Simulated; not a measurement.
## MgB₄ (Pnma): the band gap by level of theory

All numbers come from an electronic-structure code. Calculated for a static, non-magnetic cell.

Structure: MgB₄ (Pnma) from a database of computed structures, at its r2SCAN minimum. Space group Pnma (No. 62), orthorhombic; a = 5.483 Å, b = 4.380 Å, c = 7.399 Å in the conventional setting, 8.88 Å³ an atom. Mg has 15 B at 2.36–3.12 Å; B has 4 B at 1.70–1.81 Å and 5 Mg at 2.36–2.98 Å; B has 6 B at 1.75–1.82 Å and 4 Mg at 2.75–3.12 Å; B has 5 B at 1.68–1.82 Å and 3 Mg at 2.41–2.68 Å.

Relaxed lattice by functional, symmetry kept:
```tsv
functional	k mesh	a (Å)	b (Å)	c (Å)	volume (Å³/atom)
PBE	4×6×4	5.486	4.396	7.423	8.95
r2SCAN	4×6×4	5.483	4.380	7.399	8.88
```

Gaps on the r2SCAN cell, each the least over its mesh and the special points:

| level | k mesh | gap (eV) | kind | edges | least direct gap (eV) |
| --- | --- | --- | --- | --- | --- |
| r2SCAN | 6×6×4 | 0.44 | indirect | Γ → (0.286, 0, 0.440) | 0.87 |
| HSE06 | 4×4×2 | 0.67 | indirect | Γ → (0.286, 0, 0.440) | 1.10 |
| PBE0 | 4×4×2 | 1.26 | indirect | Γ → (0.286, 0, 0.440) | 1.69 |

Wave cutoffs: 420 eV, 500 eV (r2SCAN).
Points off the special ones are mesh points or PBE's searched band edges, reused at the other levels. PBE's own run along the path (0.37 eV) came before the search for the edges and missed one, so it isn't listed.

HSE06 gives an indirect gap of 0.67 eV, from Γ to k = (0.286, 0, 0.440); the least direct gap is 1.10 eV at Γ–Z (0.30 of the way from Γ).

All these functionals give a gap of the same kind, indirect.

r2SCAN (ground state on 4×6×4): The clamped-ion dielectric constant comes out as 10.17, 12.57 and 8.86 along x, y and z. Born charges, averaged over directions: Mg +2.39, B -0.93 to -0.31 e. The program notes that the ground state's band table doesn't vouch for all the bands that the response reads.

Coordinates of k points refer to the reciprocal vectors of the primitive cell of the runs.

The meshes of the hybrids are coarse, so their gaps aren't converged to the digits shown.

Run times: 7 timed runs behind this (inputs of 20 atoms) took 15 s to 2.4 min of wall time each (median 25 s), on one NVIDIA H100 GPU, with 2 threads of AMD EPYC 7R13 (Zen 3). For example: r2SCAN single point, 15 s; PBE band structure, 16 s; PBE relaxation, 20 s; r2SCAN relaxation, 25 s; HSE06 single point, 85 s; PBE0 single point, 97 s. This isn't a like-for-like benchmark. The hosts were shared, and the program was a development build.
